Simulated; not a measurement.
YbNi2:

```
Yb Ni
1.0
     0.00000    3.54950    3.54950
     3.54950    0.00000    3.54950
     3.54950    3.54950    0.00000
Yb Ni
2 4
Direct
  0.75000 0.75000 0.75000
  0.50000 0.50000 0.50000
  0.12500 0.62500 0.12500
  0.12500 0.12500 0.62500
  0.62500 0.12500 0.12500
  0.12500 0.12500 0.12500
```

Base run:

- Program: an electronic-structure code
- Functional: PBE
- Potentials or basis: built-in PAW
- Cutoff: 420 eV (not typed: the program's choice for these potentials)
- k mesh: 6 × 6 × 6
- Occupations: fermi-dirac, width 0.05 eV
- Spin: collinear spin, ferromagnetic start
- Starting moments: [2.0, 2.0, 2.0, 2.0, 2.0, 2.0] μB
- Fixed moment: 12 μB

Its results: pressure 16.4 GPa; site moments Yb +1.58; Ni +1.59 μB.

Question: The run is repeated on the same cell with these changes: fixed moment from 12 μB to 4.5 μB; moments at the start from [2.0, 2.0, 2.0, 2.0, 2.0, 2.0] to [0.75, 0.75, 0.75, 0.75, 0.75, 0.75]. What comes out?

Answer: Pressure 4.9 GPa; site moments Yb +0.56; Ni +0.72 μB.

Caveats: the total moment is fixed, so each spin has its own Fermi level; the thresholds are loose for stress.

Run times: of two timed runs behind this (PBE single point; inputs of 6 atoms), the shorter needed 19 s of wall time and the longer 26 s, on 2 threads of Arm Neoverse V1. The hosts were shared, and the program was a development build.
